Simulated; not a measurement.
# PbI2: response to strain

Aim: deform PbI2 (equal xx and yy strain of +1 %) and compute stress, forces and field gradients with LAPW, PAW and all-electron datasets made for the crystal.

Computed with an electronic-structure code (DFT PBEsol, scalar-relativistic, unless a step's input says otherwise).

**1. The system as given**

The structure is trigonal, space group P-3m1 (No. 164). Conventional cell: a = 4.555 Å, b = 4.555 Å, c = 6.977 Å, α = 90.00°, β = 90.00°, γ = 120.00°. Around Pb (site symmetry -3m) lie 6 I at 3.21 Å. I (site symmetry 3m) has 3 Pb at 3.21 Å in its first shell of neighbours.

As a file:

```cif
data_structure
_symmetry_space_group_name_H-M 'P-3m1'
_symmetry_Int_Tables_number 164
_cell_length_a 4.5550
_cell_length_b 4.5550
_cell_length_c 6.9770
_cell_angle_alpha 90.000
_cell_angle_beta 90.000
_cell_angle_gamma 120.000
_cell_volume 125.37
loop_
_atom_site_label
_atom_site_type_symbol
_atom_site_symmetry_multiplicity
_atom_site_Wyckoff_symbol
_atom_site_fract_x
_atom_site_fract_y
_atom_site_fract_z
_atom_site_occupancy
Pb1 Pb 1 a 0.00000 0.00000 0.00000 1
I1 I 2 d 0.33333 0.66667 0.26500 1
```

The file gives the conventional cell by its symmetry; the runs use the cell typed in the input.

Atoms are numbered in the order of the input: Pb1, I2, I3.

**2. After the deformation**

Space group P-3m1 before, P-3m1 after.

**3. Full-potential LAPW**

input.yaml

```yaml
crystal:
  lattice:
    - [4.6005518744, 0.0, 0.0]
    - [-2.3002759372, 3.9841947946, 0.0]
    - [0.0, 0.0, 6.977]
  atoms:
    - { symbol: Pb, position: [0.0, 0.0, 0.0] }
    - { symbol: I, position: [0.3333333333, 0.6666666667, 0.265] }
    - { symbol: I, position: [0.6666666667, 0.3333333333, 0.735] }
kpoints:
  mp_grid: { grid: [8, 8, 5] }
  band_path:
    path:
      - [0.0, 0.0, 0.0]
      - [0.5, 0.0, 0.0]
      - [0.3333333333, 0.3333333333, 0.0]
      - [0.0, 0.0, 0.0]
      - [0.0, 0.0, 0.5]
      - [0.5, 0.0, 0.5]
      - [0.3333333333, 0.3333333333, 0.5]
      - [0.0, 0.0, 0.5]
      - [0.5, 0.0, 0.5]
    npoints: 5
scf:
  occupations: { method: fermi_dirac, width: 0.02 }
hamiltonian:
  xc: pbesol
  pseudopotentials: { kind: all_electron, lapw: { basis_error: 0.001 } }
output:
  forces: true
  stress: true
  eigenvalues: true
```

Run with:

```console
> dft run input.yaml --threads 1 --pin off --max-ram 4096MiB --backend cpu --events-out ev --progress --plain --runs-dir out
```

Standard output, shortened:

```text
LAPW: plane waves up to 6.774 Å⁻¹, error target 1.0e-3 eV per atom; small_component_spin mean_spin; I in spheres of 1.569 Å, 25 of its electrons in bands, Dirac shells []; Pb in spheres of 1.667 Å, 36 of its electrons in bands, Dirac shells []
[...]
Pseudopotentials: kind: all_electron
Pseudopotential: Pb, LAPW, valence charge 36, Koelling and Harmon's equation, gaussian nucleus
Pseudopotential: I, LAPW, valence charge 25, Koelling and Harmon's equation, gaussian nucleus
Functional definition: PBEsol
[...]
Crystal: 3 atoms, lattice volume = 127.885 Å³
Basis set: ecut = 174.83858910618278 eV, 651 PW (Γ), exchange–correlation at level 2
Bands: 52, of which v1, the nominal top of the filled ones, is band 43 counted from 1 (42 counted from 0)
Symmetry: 12 space group operations
Space group: P-3m1 (ITA 164), of the structure as read, at distance tolerance 5.0e-5 Å
k-points: 40 of 320
[...]
SCF iter   1: F=—  HF=-955039.748787 eV  |F-HF|=—  |Δ(HF+E_count)|=         —  Δρ=1.20e-2  dr2=5.83e-1  ethr=6.79e-4  ⟨swp⟩=2.7  Hψ=12893  notcnv=0
[...]
SCF iter   8: F=-955039.574194 eV  HF=-955039.574193 eV  |F-HF|=1.40e-7  |Δ(HF+E_count)|=   1.90e-6  Δρ=5.77e-6  dr2=8.80e-8  ethr=7.58e-10  ⟨swp⟩=3.0  Hψ=6401  notcnv=0
[...]
NSCF: frozen V_eff on 41 k-points
SCF converged after 8 iterations
Free energy (F): -955039.574194 eV
[...]
E sigma→0 (E₀):  -955039.574194 eV
Fermi energy:    7.936967 eV
[...]
--- Forces (eV/Å), atoms counted from 1 ---
  atom   1  Pb     0.00000000     0.00000000     0.00000000
  atom   2  I     -0.00000000     0.00000000    -0.07746257
  atom   3  I      0.00000000    -0.00000000     0.07746257
[...]
--- Stress (GPa, compression-positive) ---
       -0.547581      -0.000000       0.000000
        0.000000      -0.547581       0.000000
        0.000000       0.000000      -0.290444
  P = ⅓ Tr σ = -0.4619 GPa (-4.619 kbar)
--- Band table (eV; the first three rows and the last of 40) ---
[...]
```

Wall time 50 s (1 thread of Arm Neoverse V1, shared host); peak memory 0.45 GiB.

This run gives: pressure -0.46 GPa; gap 2.12 eV, direct at A; largest force 0.077 eV/Å.

**4. PAW with frozen cores**

input.yaml

```yaml
crystal:
  lattice:
    - [4.6005518744, 0.0, 0.0]
    - [-2.3002759372, 3.9841947946, 0.0]
    - [0.0, 0.0, 6.977]
  atoms:
    - { symbol: Pb, position: [0.0, 0.0, 0.0] }
    - { symbol: I, position: [0.3333333333, 0.6666666667, 0.265] }
    - { symbol: I, position: [0.6666666667, 0.3333333333, 0.735] }
kpoints:
  mp_grid: { grid: [8, 8, 5] }
scf:
  occupations: { method: fermi_dirac, width: 0.02 }
hamiltonian:
  xc: pbesol
  pseudopotentials: { kind: paw }
output:
  forces: true
  stress: true
  eigenvalues: true
  efg: { contact_densities: true }
  write_density: true
  write_potential: true
  elf: true
  volumetric_format: npy
```

Run with:

```console
> dft run input.yaml --threads 1 --pin off --max-ram 4096MiB --backend cpu --events-out ev --progress --plain --runs-dir out
```

Standard output:

```text
I, Pb: output.efg is read without spin–orbit coupling, which moves field gradients at and beside such atoms by some per cent and up to a factor of two; PAW files take it under magnetization.noncollinear and magnetization.spin_orbit
Engine: dft
Pseudopotentials: kind: paw
Pseudopotential: Pb, paw, valence charge 14, recommended cutoff 420 eV (normal)
Pseudopotential: I, paw, valence charge 17, recommended cutoff 420 eV (normal)
Functional definition: PBEsol
  exchange = pbesol_x
  correlation = pbesol_c
Crystal: 3 atoms, lattice volume = 127.885 Å³
Basis set: ecut = 420 eV, 2537 PW (Γ), exchange–correlation on 64×64×96 points (8 copies of the dense FFT grid, shifted against one another)
Bands: 29, of which v1, the nominal top of the filled ones, is band 24 counted from 1 (23 counted from 0)
Symmetry: 12 space group operations
Space group: P-3m1 (ITA 164), of the structure as read, at distance tolerance 5.0e-5 Å
k-points: 40 of 320
Non-local potential: Pb, projectors of the file, l = 0: 2, l = 1: 2, l = 2: 2, l = 3: 2
Non-local potential: I, projectors of the file, l = 0: 2, l = 1: 2, l = 2: 2, l = 3: 2
PAW form: soft (Blöchl's): semilocal exchange-correlation on the pseudo side does not see the compensation charge
PAW frozen core: Pb, regenerated for the run's functional, and the local potential with it (the file was generated under x = pbe(κ = 0.804, μ = 0.2195149727645171), c = pbe(β = 0.06672455060314922))
PAW frozen core: I, regenerated for the run's functional, and the local potential with it (the file was generated under x = pbe(κ = 0.804, μ = 0.2195149727645171), c = pbe(β = 0.06672455060314922))
PAW one-centre angular grid: Pb, 590 points (default); XC on 64 Gauss nodes
PAW one-centre angular grid: I, 590 points (default); XC on 64 Gauss nodes
Initial density: superposition of atomic densities (neutral atoms: chi_scale 0, normalization atom), corrected by the library's trained network
Initial wavefunctions: pseudopotential atomic-orbital guess
Functional: x = pbesol(κ = 0.804, μ = 0.12345679012345678), c = pbesol(β = 0.046)
SCF iter   1: F=—  HF=-26621.357693 eV  |F-HF|=—  |Δ(HF+E_count)|=         —  Δρ=1.79e-3  dr2=7.99e-3  ethr=1.77e-3  ⟨swp⟩=9.1  Hψ=5984  notcnv=0
preconditioner: auto → Resta (q_TF=auto, 2.317 Å⁻¹)  ε∞=2.7  [insulator: Δε(μ)=2.168 eV  Ē_g=13.297 eV  σ=0.020 eV  W_gap=1.00  n_scr=22 (ndim 8)  ℏωp=17.4 eV  f_vac=0.129  D(μ)=0.00/eV (n_scr^D=0)  ε∞_Penn≈2.7]
SCF iter   2: F=—  HF=-26621.353723 eV  |F-HF|=—  |Δ(HF+E_count)|=   3.97e-3  Δρ=1.10e-3  dr2=1.35e-3  ethr=1.67e-5  ⟨swp⟩=3.0  Hψ=2289  notcnv=0  defer=40
SCF iter   3: F=—  HF=-26621.353823 eV  |F-HF|=—  |Δ(HF+E_count)|=   9.97e-5  Δρ=2.80e-4  dr2=8.36e-5  ethr=2.82e-6  ⟨swp⟩=2.1  Hψ=2236  notcnv=0  defer=40
SCF iter   4: F=—  HF=-26621.353834 eV  |F-HF|=—  |Δ(HF+E_count)|=   1.08e-5  Δρ=1.25e-4  dr2=2.18e-5  ethr=1.74e-7  ⟨swp⟩=2.0  Hψ=2075  notcnv=0  defer=40
SCF iter   5: F=—  HF=-26621.353860 eV  |F-HF|=—  |Δ(HF+E_count)|=   2.56e-5  Δρ=1.62e-5  dr2=5.32e-7  ethr=4.53e-8  ⟨swp⟩=2.0  Hψ=1448  notcnv=0  defer=40
SCF iter   6: F=-26621.353861 eV  HF=-26621.353861 eV  |F-HF|=6.68e-8  |Δ(HF+E_count)|=   9.91e-7  Δρ=5.05e-6  dr2=5.07e-8  ethr=2.08e-10  ⟨swp⟩=16.1  Hψ=9788  notcnv=0
SCF 1 converged in 6 iterations: F = -26621.353861 eV  dr2 = 5.07e-8
SCF converged after 6 iterations
Free energy (F): -26621.353861 eV
Harris-Foulkes:  -26621.353861 eV  (|F-HF|=6.68e-8)
Internal energy: -26621.353861 eV  (E = F + TS)
E sigma→0 (E₀):  -26621.353861 eV
Fermi energy:    5.813151 eV
--- Per-component energies (eV) ---
  E_band       = -885.778981
  E_kinetic    = 664.126641
  E_local      = -5543.901853  (includes V_loc(G=0)·N_el)
  E_nonlocal   = 173.914850
  E_hartree    = 2686.200198
  E_xc         = -472.854817
  E_vxc        = -388.635401  (∫ρ·V_xc dr)
  E_paw        = -19725.481001  (= ΣΔE_a)
  E_vpaw       = -1163.694372  (= ΣTr[D̂ρ^β])
  E_aug_tail   = 0.000037  (compensation charges beyond the density's cutoff)
  E_ewald      = -4404.244316
  E_core_change = 0.886401  (= ΣΔE_core)
  E_smearing   = -0.000000  (= −TS)
  E_closure    = 0.000000  (closes the sum)
  Σ components = -26621.353861   (vs F -26621.353861, Δ=0.00e0)
--- Forces (eV/Å), atoms counted from 1 ---
  atom   1  Pb    -0.00000000     0.00000000     0.00000000
  atom   2  I     -0.00000000    -0.00000000    -0.07849114
  atom   3  I      0.00000000     0.00000000     0.07849114
  max |Σ_I F_I| component: 4.63e-18 eV/Å
--- Stress (GPa, compression-positive) ---
       -0.556128       0.000000       0.000000
       -0.000000      -0.556128      -0.000000
        0.000000      -0.000000      -0.298971
  P = ⅓ Tr σ = -0.4704 GPa (-4.704 kbar)
--- PAW observables at the nuclei: V_zz in 10²¹ V/m², potentials from the cell's mean, atoms counted from 1 ---
  atom   1  Pb V_zz =    +1.963480   η = 0.0000   by run symmetry: allowed
            electrostatic potential = -17474.301017 V   contact ρ = 16512025.433237 e/Å³
  atom   2  I  V_zz =    -0.056579   η = 0.0000   by run symmetry: allowed
            electrostatic potential = -8887.173011 V   contact ρ = 1601688.710002 e/Å³
  atom   3  I  V_zz =    -0.056579   η = 0.0000   by run symmetry: allowed
            electrostatic potential = -8887.173011 V   contact ρ = 1601688.710002 e/Å³
--- Band table (eV; the first three rows and the last of 40) ---
  k-point 0: bands = ["-39.0400", "-39.0400", "-39.0397", "-39.0397", "-39.0382", "-39.0382", "-39.0382", "-39.0381", "-39.0381", "-39.0381", "-11.2691", "-11.2691", "-11.2566", "-11.2477", "-11.2477", "-7.3695", "-6.6496", "-2.1105", "3.6059", "3.7820", "3.7820", "3.8668", "3.8668", "4.1315", "7.1373", "8.0666", "8.0666", "10.9764", "12.2386"]
  k-point 1: bands = ["-39.0400", "-39.0400", "-39.0397", "-39.0397", "-39.0382", "-39.0382", "-39.0382", "-39.0381", "-39.0381", "-39.0381", "-11.2691", "-11.2691", "-11.2566", "-11.2477", "-11.2477", "-7.3255", "-6.7140", "-2.0505", "3.3056", "3.7107", "3.7107", "3.9533", "3.9533", "4.4205", "7.0487", "7.9995", "7.9995", "11.1254", "11.9771"]
  k-point 2: bands = ["-39.0400", "-39.0400", "-39.0397", "-39.0397", "-39.0382", "-39.0382", "-39.0382", "-39.0382", "-39.0381", "-39.0381", "-11.2691", "-11.2691", "-11.2566", "-11.2477", "-11.2477", "-7.2270", "-6.8446", "-1.9515", "3.0020", "3.6542", "3.6542", "4.0351", "4.0351", "4.7120", "6.9038", "7.8953", "7.8953", "11.1384", "12.0797"]
  k-point 39: bands = ["-39.0399", "-39.0398", "-39.0398", "-39.0397", "-39.0382", "-39.0381", "-39.0381", "-39.0381", "-39.0380", "-39.0380", "-11.2955", "-11.2799", "-11.2482", "-11.2430", "-11.2409", "-6.6194", "-6.5757", "-2.6704", "1.7689", "1.9927", "2.3676", "3.8917", "4.0412", "4.5980", "8.1235", "8.3047", "8.8707", "11.3821", "11.9791"]
```

Run time: 16 s. Hardware: 1 thread of Arm Neoverse V1, shared host; peak memory 0.51 GiB.

This run gives: pressure -0.47 GPa; gap on the k mesh 2.19 eV; largest force 0.078 eV/Å; Vzz Pb1 1.96 (η = 0.00), I2 -0.06 (η = 0.00) (10²¹ V/m²).

Density in a lattice plane of the grid's cell (edges 4.60 and 6.98 Å, at 0.000 of the third edge), which holds Pb.

Ten even steps from ' ' (0.00 e/Å³) to '@' (10.25 e/Å³):
```
**==::                      ::==
::....                      ....
                                
                                
                                
                                
                                
                                
                                
                                
                                
                                
                                
                                
                                
                                
                                
::....                      ....
**==::                      ::==
@@##--..                  ..--##
```
Columns run along the first of these edges and rows up along the second, over one cell in 16 and 20 even steps from the bottom left corner. Atoms in the plane (fractional): Pb at (0.00, 0.00).

ELF in the same plane.

Ten even steps from '0' (0.00) to '9' (0.75):
```
0145421111124541
4554322444223455
5543235787532345
3321258999852123
1111479999974111
0001479999974100
0001478999874100
0000245676542000
0000011111110000
0000000000000000
0000011111110000
0000245676542000
0001478999874100
0001479999974100
1111479999974111
3321258999852123
5543235787532345
4554322444223455
0145421111124541
0025421000124520
```
Columns run along the first of these edges and rows up along the second, over one cell in 16 and 20 even steps from the bottom left corner. Atoms in the plane (fractional): Pb at (0.00, 0.00).

Both are smooth fields of the valence electrons: close to the nuclei they are not physical.

Maxima of ELF outside the ion cores: 0.80 beside I, off the lines to its neighbours, 1.3 Å from I.

**5. Datasets made for this crystal**

Changes to input.yaml since step 4:

```diff
@@ -15,3 +15,3 @@
   xc: pbesol
-  pseudopotentials: { kind: paw }
+  pseudopotentials: { kind: all_electron, datasets: crystal }
 output:
@@ -21,5 +21 @@
   efg: { contact_densities: true }
-  write_density: true
-  write_potential: true
-  elf: true
-  volumetric_format: npy
```

Run with:

```console
> dft run input.yaml --threads 1 --pin off --max-ram 4096MiB --backend cpu --events-out ev --progress --plain --runs-dir out
```

Standard output, shortened:

```text
[...]
I, Pb: output.efg is read without spin–orbit coupling, which moves field gradients at and beside such atoms by some per cent and up to a factor of two; PAW files take it under magnetization.noncollinear and magnetization.spin_orbit
[...]
Pseudopotentials: kind: all_electron
Pseudopotential: Pb, paw, valence charge 14, recommended cutoff 240 eV (normal), Koelling and Harmon's equation, gaussian nucleus
Pseudopotential: I, paw, valence charge 17, recommended cutoff 240 eV (normal), Koelling and Harmon's equation, gaussian nucleus
Functional definition: PBEsol
[...]
Crystal: 3 atoms, lattice volume = 127.885 Å³
Basis set: ecut = 240 eV, 1103 PW (Γ), exchange–correlation on 48×48×72 points (8 copies of the dense FFT grid, shifted against one another)
Bands: 18, of which v1, the nominal top of the filled ones, is band 14 counted from 1 (13 counted from 0)
[...]
        0.000000      -0.550140      -0.000000
        0.000000      -0.000000      -0.292982
  P = ⅓ Tr σ = -0.4644 GPa (-4.644 kbar)
  It holds what live shells' own plane waves past their cutoff add
--- PAW observables at the nuclei: V_zz in 10²¹ V/m², potentials from the cell's mean, atoms counted from 1 ---
  atom   1  Pb V_zz =    +2.030268   η = 0.0000   by run symmetry: allowed
            electrostatic potential = -17471.141769 V   contact ρ = 16500550.278060 e/Å³
  atom   2  I  V_zz =    -0.050722   η = 0.0000   by run symmetry: allowed
            electrostatic potential = -8885.163568 V   contact ρ = 1601482.838814 e/Å³
  atom   3  I  V_zz =    -0.050722   η = 0.0000   by run symmetry: allowed
            electrostatic potential = -8885.163568 V   contact ρ = 1601482.838814 e/Å³
--- Band table (eV; the first three rows and the last of 40) ---
  k-point 0: bands = ["-9.1510", "-9.1510", "-9.1378", "-9.1292", "-9.1292", "-5.2470", "-4.5274", "0.0139", "5.7304", "5.9057", "5.9057", "5.9906", "5.9906", "6.2550", "9.2608", "10.1898"]
[...]
```

Run time: 12 s. Hardware: 1 thread of Arm Neoverse V1, shared host; peak memory 0.6 GiB.

Read from it: pressure -0.46 GPa; gap on the k mesh 2.19 eV; largest force 0.077 eV/Å; Vzz Pb1 2.03 (η = 0.00), I2 -0.05 (η = 0.00) (10²¹ V/m²).

**6. Stress and forces compared**

Stress (GPa, compression positive):

| method | xx | yy | zz | yz | xz | xy |
| --- | --- | --- | --- | --- | --- | --- |
| LAPW | -0.55 | -0.55 | -0.29 | 0.00 | 0.00 | 0.00 |
| PAW | -0.56 | -0.56 | -0.30 | 0.00 | 0.00 | 0.00 |
| crystal datasets | -0.55 | -0.55 | -0.29 | 0.00 | 0.00 | 0.00 |

Forces (eV/Å):

| atom | LAPW x | LAPW y | LAPW z | PAW x | PAW y | PAW z | crystal datasets x | crystal datasets y | crystal datasets z |
| --- | --- | --- | --- | --- | --- | --- | --- | --- | --- |
| Pb1 | 0.000 | 0.000 | 0.000 | 0.000 | 0.000 | 0.000 | 0.000 | 0.000 | 0.000 |
| I2 | 0.000 | 0.000 | -0.077 | 0.000 | 0.000 | -0.078 | 0.000 | 0.000 | -0.077 |
| I3 | 0.000 | 0.000 | 0.077 | 0.000 | 0.000 | 0.078 | 0.000 | 0.000 | 0.077 |

| method | pressure (GPa) | gap on the k mesh (eV) | largest force (eV/Å) | Vzz Pb1 (10²¹ V/m²) | Vzz I2 (10²¹ V/m²) | SCF cycles, by the record's count |
| --- | --- | --- | --- | --- | --- | --- |
| LAPW | -0.46 | 2.19 | 0.077 | – | – | 8 |
| PAW | -0.47 | 2.19 | 0.078 | 1.96 | -0.06 | 6 |
| crystal datasets | -0.46 | 2.19 | 0.077 | 2.03 | -0.05 | 9 |

**7. Summary of results**

```
                                 quantity                                              value
                                 pressure  LAPW -0.46, PAW -0.47, crystal datasets -0.46 GPa
largest shear or deviatoric stress (LAPW)                                           0.17 GPa
```

The largest part of the stress beyond the pressure is 0.17 GPa in size, in the zz component; the atoms are carried along and not relaxed. No run of the undeformed cell stands beside it, so pressure and stress hold what the given cell had before the change, as far as its symmetry allows. PAW: stress within 0.01 GPa of LAPW, forces within 2 meV/Å. Crystal datasets: stress within 0.01 GPa of LAPW, forces within 1 meV/Å. Spin-orbit coupling is left out, though the cell holds Pb; in elements this heavy it can shift bands and gaps by tenths of an eV.

These are semilocal Kohn-Sham gaps, which aren't the measured quantity. Such gaps usually fall short of the measured ones; spin-orbit coupling, left out here, narrows gaps with I, Pb, so the two errors partly cancel.
